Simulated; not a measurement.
Input and command of a calculation (plane waves; scalar-relativistic PAW potentials unless the input names others):

```yaml
crystal:
  lattice:
    - [-2.0878491576, 2.0878491576, 2.9581287603]
    - [2.0878491576, -2.0878491576, 2.9581287603]
    - [2.0878491576, 2.0878491576, -2.9581287603]
  atoms:
    - { symbol: Tl, position: [0.0, 0.0, 0.0] }
    - { symbol: F, position: [0.5, 0.5, 0.0] }
basis:
  ecutwfc: 420
kpoints:
  mp_grid: { grid: [10, 10, 10] }
hamiltonian:
  xc: pbe
  dispersion: d3bj
scf:
  occupations: { method: gaussian, width: 0.02 }
  max_iter: 80
output:
  forces: true
  eigenvalues: true
  stress: true
accuracy: 2.5
```

```bash
dft run input.yaml --threads 1 --pin off --max-ram 2560MiB --backend cpu --events-out ev --progress --plain --runs-dir out
```

What will the program do with this input?

The program refuses it, because of a value of the wrong type (accuracy: not typed → 2.5). Without that key it is accepted.

Abridged log:
```
Error: YAML parse error: error: line 23 column 1: unknown variant `2.5`, expected one of low, medium, high
  --> <input>:23:1
   |
21 |   eigenvalues: true
22 |   stress: true
23 | accuracy: 2.5
   | ^ unknown variant `2.5`, expected one of low, medium, high
```